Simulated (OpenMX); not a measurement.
# MnO (Fm-3m) in OpenMX: reference runs

How does MnO come out in PBE? The cell is run as given and disturbed.

All numbers are computed with OpenMX 3.8.5; they aren't measurements. Logs are shortened: lines on timing, memory, paths and dates and some standing lists are left out, and cuts for length are marked.

## (1) The crystal as given

Symmetry: Fm-3m, No. 225, cubic system. The conventional cell has a = 4.448 Å, b = 4.448 Å, c = 4.448 Å, α = 90.00°, β = 90.00°, γ = 90.00°. Mn (site symmetry m-3m) has 6 O at 2.22 Å as nearest neighbours. O (site symmetry m-3m) is surrounded by 6 Mn at 2.22 Å.

The cell is a database's computed one.

## (2) Single point, PBE, collinear spin, ferromagnetic start

File MnO.dat:

```
System.CurrrentDirectory             ./
System.Name                          MnO
DATA.PATH                            ./DFT_DATA13
level.of.stdout                      1
level.of.fileout                     0
Species.Number                       2
<Definition.of.Atomic.Species
  Mn  Mn6.0-s3p2d2           Mn_PBE13
  O   O6.0-s2p2d1            O_PBE13
Definition.of.Atomic.Species>

Atoms.Number                         2
Atoms.SpeciesAndCoordinates.Unit     FRAC
<Atoms.SpeciesAndCoordinates
    1  Mn    0.0000000000    0.0000000000    0.0000000000   9.500  5.500
    2  O     0.5000000000    0.5000000000    0.5000000000   3.000  3.000
Atoms.SpeciesAndCoordinates>

Atoms.UnitVectors.Unit               Ang
<Atoms.UnitVectors
     0.0000000000    2.2239077028    2.2239077028
     2.2239077028    0.0000000000    2.2239077028
     2.2239077028    2.2239077028    0.0000000000
Atoms.UnitVectors>

scf.XcType                           GGA-PBE
scf.SpinPolarization                 on
scf.ElectronicTemperature            580.226
scf.energycutoff                     400.0
scf.maxIter                          160
scf.EigenvalueSolver                 band
scf.Kgrid                            11 11 11
scf.Mixing.Type                      rmm-diisk
scf.Init.Mixing.Weight               0.01
scf.Min.Mixing.Weight                0.001
scf.Max.Mixing.Weight                0.2
scf.Mixing.History                   40
scf.Mixing.StartPulay                15
scf.criterion                        1.0e-8
scf.stress.tensor                    on
MD.Type                              nomd
```

Potentials or basis: OpenMX 2013 PBE set, Mn6.0-s3p2d2, O6.0-s2p2d1, grid cutoff 400 Ry.

The run is started by

```console
$ openmx MnO.dat -nt 1 > MnO.std
```

MnO.out:

```text
Required cutoff energy (Ryd) for 3D-grids = 400.0000
      Used cutoff energy (Ryd) for 3D-grids = 377.2006, 377.2006, 377.2006
  Num. of grids of a-, b-, and c-axes = 30, 30, 30

  Num.Grid1.    30
  Num.Grid2.    30
  Num.Grid3.    30

  Cell_Volume =    148.448830401548 (Bohr^3)
  GridVol     =      0.005498104830 (Bohr^3)
  Cell vectors (bohr) of the grid cell (gtv)
    gtv_a =  0.000000000000,  0.140085872739,  0.140085872739
    gtv_b =  0.140085872739,  0.000000000000,  0.140085872739
    gtv_c =  0.140085872739,  0.140085872739,  0.000000000000
    |gtv_a| =  0.198111341125
    |gtv_b| =  0.198111341125
    |gtv_c| =  0.198111341125

***********************************************************

***********************************************************
                  SCF history at MD= 1
***********************************************************

   SCF=   1  NormRD=  1.000000000000  Uele= -23.650011634588
   SCF=   2  NormRD=  3.562901411989  Uele= -23.633828347240
   SCF=   3  NormRD=  3.555543291852  Uele= -23.632283091124
   SCF=   4  NormRD=  2.207302284173  Uele= -23.331317346820
   SCF=   5  NormRD=  1.591900746129  Uele= -23.118511292088
   SCF=   6  NormRD=  1.229293397545  Uele= -22.978664034239
   SCF=   7  NormRD=  0.981298999308  Uele= -22.891497881078
   SCF=   8  NormRD=  0.797947779034  Uele= -22.837182741778
   SCF=   9  NormRD=  0.655722927815  Uele= -22.802560295603
   SCF=  10  NormRD=  0.542002279181  Uele= -22.779780847713
[... 8 lines left out ...]
   SCF=  19  NormRD=  0.006999299070  Uele= -22.715524194240
   SCF=  20  NormRD=  0.002432958030  Uele= -22.715454899867
   SCF=  21  NormRD=  0.000841056668  Uele= -22.716310937355
   SCF=  22  NormRD=  0.000152584249  Uele= -22.716170853375
   SCF=  23  NormRD=  0.000042722830  Uele= -22.716182376585
   SCF=  24  NormRD=  0.000015264062  Uele= -22.716182940178
   SCF=  25  NormRD=  0.000003871233  Uele= -22.716184594521
   SCF=  26  NormRD=  0.000000565743  Uele= -22.716184918282
   SCF=  27  NormRD=  0.000000097798  Uele= -22.716184969160
   SCF=  28  NormRD=  0.000000029224  Uele= -22.716184976332

***********************************************************
        Total energy (Hartree) at MD = 1
***********************************************************

  Uele.        -22.716184976332

  Ukin.         67.670034906624
  UH0.       -1350.907478926654
  UH1.           0.027075862212
  Una.         -68.509200421159
  Unl.          -2.665747999498
[... 99 lines left out ...]
    5   -0.90132880101056  -0.88409374639908
    6   -0.29139850215993  -0.27615390839997
[... 10 lines left out ...]
   17    0.46061479866314   0.52822093916378
   18    0.57130549307481   0.65738001212652
   [... 14 higher levels ...]

***********************************************************
                   Mulliken populations
***********************************************************

  Total spin moment (muB)   4.793364652

                    Up spin      Down spin     Sum           Diff
      1   Mn      9.509240957  4.958601272  14.467842228   4.550639685
      2    O      3.387441369  3.144716402   6.532157772   0.242724967

 Sum of MulP: up   =    12.89668 down          =     8.10332
              total=    21.00000 ideal(neutral)=    21.00000

  Decomposed Mulliken populations

    1   Mn          Up spin      Down spin     Sum           Diff
            multiple
  s           0    1.000617024  1.000270741   2.000887765   0.000346282
   sum over m      1.000617024  1.000270741   2.000887765   0.000346282
  s           1    0.241418899  0.188946330   0.430365229   0.052472569
   sum over m      0.241418899  0.188946330   0.430365229   0.052472569
  s           2   -0.001802644 -0.001256280  -0.003058924  -0.000546363
   sum over m     -0.001802644 -0.001256280  -0.003058924  -0.000546363
   sum over m+mul  1.240233279  1.187960791   2.428194070   0.052272488
  px          0    1.000022190  1.001046261   2.001068451  -0.001024070
  py          0    1.000022190  1.001046259   2.001068449  -0.001024070
  pz          0    1.000022190  1.001046259   2.001068449  -0.001024070
   sum over m      3.000066570  3.003138779   6.003205349  -0.003072210
  px          1    0.085478171  0.071319346   0.156797518   0.014158825
  py          1    0.085477996  0.071319183   0.156797179   0.014158812
  pz          1    0.085477964  0.071319159   0.156797123   0.014158805
   sum over m      0.256434131  0.213957688   0.470391819   0.042476443
   sum over m+mul  3.256500701  3.217096467   6.473597168   0.039404233
  d3z^2-r^2   0    0.961288601  0.109687593   1.070976194   0.851601009
  dx^2-y^2    0    0.961288564  0.109687615   1.070976179   0.851600948
  dxy         0    0.994009869  0.065527000   1.059536870   0.928482869
  dxz         0    0.994009863  0.065527498   1.059537361   0.928482365
  dyz         0    0.994009813  0.065527883   1.059537696   0.928481931
   sum over m      4.904606711  0.415957589   5.320564300   4.488649122
  d3z^2-r^2   1    0.040475837  0.039646727   0.080122565   0.000829110
  dx^2-y^2    1    0.040475898  0.039646788   0.080122686   0.000829110
  dxy         1    0.008982829  0.019430921   0.028413750  -0.010448092
  dxz         1    0.008982831  0.019430966   0.028413797  -0.010448135
  dyz         1    0.008982871  0.019431022   0.028413893  -0.010448151
   sum over m      0.107900266  0.137586424   0.245486690  -0.029686158
   sum over m+mul  5.012506977  0.553544013   5.566050990   4.458962964

    2    O          Up spin      Down spin     Sum           Diff
            multiple
  s           0    0.933244313  0.908635970   1.841880283   0.024608343
   sum over m      0.933244313  0.908635970   1.841880283   0.024608343
  s           1   -0.014869602 -0.002596050  -0.017465652  -0.012273552
   sum over m     -0.014869602 -0.002596050  -0.017465652  -0.012273552
   sum over m+mul  0.918374711  0.906039920   1.824414630   0.012334791
  px          0    0.813532885  0.746616625   1.560149510   0.066916260
  py          0    0.813533075  0.746616733   1.560149808   0.066916342
  pz          0    0.813533120  0.746616734   1.560149855   0.066916386
   sum over m      2.440599081  2.239850092   4.680449173   0.200748989
  px          1    0.005767010 -0.000173194   0.005593816   0.005940204
  py          1    0.005767031 -0.000173162   0.005593869   0.005940193
  pz          1    0.005767034 -0.000173157   0.005593877   0.005940191
   sum over m      0.017301075 -0.000519513   0.016781562   0.017820588
   sum over m+mul  2.457900156  2.239330579   4.697230735   0.218569577
  d3z^2-r^2   0    0.004325057 -0.000245389   0.004079669   0.004570446
  dx^2-y^2    0    0.004325049 -0.000245390   0.004079659   0.004570439
  dxy         0    0.000838798 -0.000054441   0.000784356   0.000893239
  dxz         0    0.000838798 -0.000054439   0.000784359   0.000893237
  dyz         0    0.000838801 -0.000054438   0.000784364   0.000893239
   sum over m      0.011166503 -0.000654097   0.010512406   0.011820600
   sum over m+mul  0.011166503 -0.000654097   0.010512406   0.011820600

***********************************************************
       xyz-coordinates (Ang) and forces (Hartree/Bohr)
***********************************************************

<coordinates.forces
  2
    1    Mn     0.00000   0.00000   0.00000   0.000000000010 -0.000000000000 -0.000000000000
    2     O     2.22391   2.22391   2.22391  -0.000000000011 -0.000000000000  0.000000000000
coordinates.forces>

***********************************************************
       Fractional coordinates of the final structure
***********************************************************

     1     Mn     0.00000000000000   0.00000000000000   0.00000000000000
     2      O     0.50000000000000   0.50000000000000   0.50000000000000
```

Wall time 6 min (1 thread of Intel Xeon Platinum 8259CL at 2.50GHz (Skylake/Cascade Lake), shared host); peak memory 0.47 GiB.

Results:

| Item | Value |
| --- | --- |
| Free energy | -3300.3136 eV |
| Pressure | 1.5 GPa |
| Band gap on the k mesh | none (metal or under the smearing width) |
| Net moment | 4.79 μB per cell |
| Site moments | Mn +4.55; O +0.24 μB |
| Mulliken charges | Mn +0.53; O -0.53 e |

Caveat: Mulliken charges move with the basis; the basis of atomic orbitals isn't converged, which shifts pressures, moduli and gaps; a cell with one magnetic atom can't hold antiferromagnetic order, which such compounds often take; semilocal functionals often make such compounds metallic where correlation or magnetic order opens a gap, which also shifts bond lengths. With open d or f shells a metallic result of PBE can be an artefact of self-interaction; +U or a hybrid may open a gap.

## (3) Single point, PBE, collinear spin, ferromagnetic start (atoms moved at random, drawn with an rms of 0.05 Å)

Changes to MnO.dat since step 2:

```diff
@@ -14,4 +14,4 @@
 <Atoms.SpeciesAndCoordinates
-    1  Mn    0.0000000000    0.0000000000    0.0000000000   9.500  5.500
-    2  O     0.5000000000    0.5000000000    0.5000000000   3.000  3.000
+    1  Mn   -0.0126510000   -0.0075210000    0.0171370000   9.500  5.500
+    2  O     0.5049650000    0.5119520000    0.4910400000   3.000  3.000
 Atoms.SpeciesAndCoordinates>
```

Potentials or basis: OpenMX 2013 PBE set, Mn6.0-s3p2d2, O6.0-s2p2d1, grid cutoff 400 Ry.

The run is started by

```console
$ openmx MnO.dat -nt 1 > MnO.std
```

MnO.out:

```text
Required cutoff energy (Ryd) for 3D-grids = 400.0000
      Used cutoff energy (Ryd) for 3D-grids = 377.2006, 377.2006, 377.2006
  Num. of grids of a-, b-, and c-axes = 30, 30, 30

  Num.Grid1.    30
  Num.Grid2.    30
  Num.Grid3.    30

  Cell_Volume =    148.448830401548 (Bohr^3)
  GridVol     =      0.005498104830 (Bohr^3)
  Cell vectors (bohr) of the grid cell (gtv)
    gtv_a =  0.000000000000,  0.140085872739,  0.140085872739
    gtv_b =  0.140085872739,  0.000000000000,  0.140085872739
    gtv_c =  0.140085872739,  0.140085872739,  0.000000000000
    |gtv_a| =  0.198111341125
    |gtv_b| =  0.198111341125
    |gtv_c| =  0.198111341125

***********************************************************

***********************************************************
                  SCF history at MD= 1
***********************************************************

   SCF=   1  NormRD=  1.000000000000  Uele= -23.655353192987
   SCF=   2  NormRD=  3.579239848946  Uele= -23.639015044916
   SCF=   3  NormRD=  3.571884587148  Uele= -23.637455548808
   SCF=   4  NormRD=  2.213739611778  Uele= -23.333716308758
[... 191 lines left out ...]
   sum over m      4.905279331  0.414619506   5.319898837   4.490659826
  d3z^2-r^2   1    0.040116829  0.039332841   0.079449670   0.000783988
  dx^2-y^2    1    0.040414607  0.039612359   0.080026966   0.000802248
  dxy         1    0.008961556  0.019314589   0.028276145  -0.010353033
  dxz         1    0.009172497  0.019398928   0.028571426  -0.010226431
  dyz         1    0.009177629  0.019401000   0.028578629  -0.010223371
   sum over m      0.107843119  0.137059718   0.244902836  -0.029216599
   sum over m+mul  5.013122450  0.551679223   5.564801674   4.461443227

    2    O          Up spin      Down spin     Sum           Diff
            multiple
  s           0    0.932743450  0.908024333   1.840767783   0.024719117
   sum over m      0.932743450  0.908024333   1.840767783   0.024719117
  s           1   -0.014808158 -0.002574069  -0.017382227  -0.012234089
   sum over m     -0.014808158 -0.002574069  -0.017382227  -0.012234089
   sum over m+mul  0.917935292  0.905450264   1.823385556   0.012485028
  px          0    0.814088496  0.746046748   1.560135245   0.068041748
  py          0    0.814098760  0.746068283   1.560167043   0.068030477
  pz          0    0.813957144  0.746929794   1.560886938   0.067027350
   sum over m      2.442144400  2.239044825   4.681189225   0.203099576
  px          1    0.005809044 -0.000189224   0.005619819   0.005998268
  py          1    0.005807715 -0.000189121   0.005618594   0.005996836
  pz          1    0.005705339 -0.000194084   0.005511254   0.005899423
   sum over m      0.017322097 -0.000572429   0.016749668   0.017894526
   sum over m+mul  2.459466497  2.238472395   4.697938893   0.220994102
  d3z^2-r^2   0    0.004363948 -0.000188611   0.004175337   0.004552559
  dx^2-y^2    0    0.004296081 -0.000240169   0.004055913   0.004536250
  dxy         0    0.000831758 -0.000059065   0.000772692   0.000890823
  dxz         0    0.000909575 -0.000053030   0.000856544   0.000962605
  dyz         0    0.000911260 -0.000052891   0.000858369   0.000964151
   sum over m      0.011312622 -0.000593766   0.010718855   0.011906388
   sum over m+mul  0.011312622 -0.000593766   0.010718855   0.011906388

***********************************************************
       xyz-coordinates (Ang) and forces (Hartree/Bohr)
***********************************************************

<coordinates.forces
  2
    1    Mn     2.24529   2.23388   4.40295  -0.001478114095 -0.001682302119  0.006051704233
    2     O     2.23056   2.21502   2.26153   0.001370739280  0.001524109826 -0.007227876935
coordinates.forces>

***********************************************************
       Fractional coordinates of the final structure
***********************************************************

     1     Mn     0.98734900000000   0.99247900000000   0.01713700000000
     2      O     0.50496500000000   0.51195200000000   0.49104000000000
```

It took 5.3 min on 1 thread of Intel Xeon Platinum 8259CL at 2.50GHz (Skylake/Cascade Lake), shared host; peak memory 0.46 GiB.

Results:

```yaml
Pressure: 2.3 GPa
Band_gap_on_the_k_mesh: none (metal or under the smearing width)
Net_moment: 4.80 μB per cell
Site_moments: Mn +4.56; O +0.25 μB
Mulliken_charges: Mn +0.53; O -0.53 e
```

Caveat: Mulliken charges move with the basis; the real-space grid is too coarse here: the forces don't sum to zero and aren't listed, and the energy moves when atoms move against the grid; the basis of atomic orbitals isn't converged, which shifts pressures, moduli and gaps; a cell with one magnetic atom can't hold antiferromagnetic order, which such compounds often take; semilocal functionals often make such compounds metallic where correlation or magnetic order opens a gap, which also shifts bond lengths.
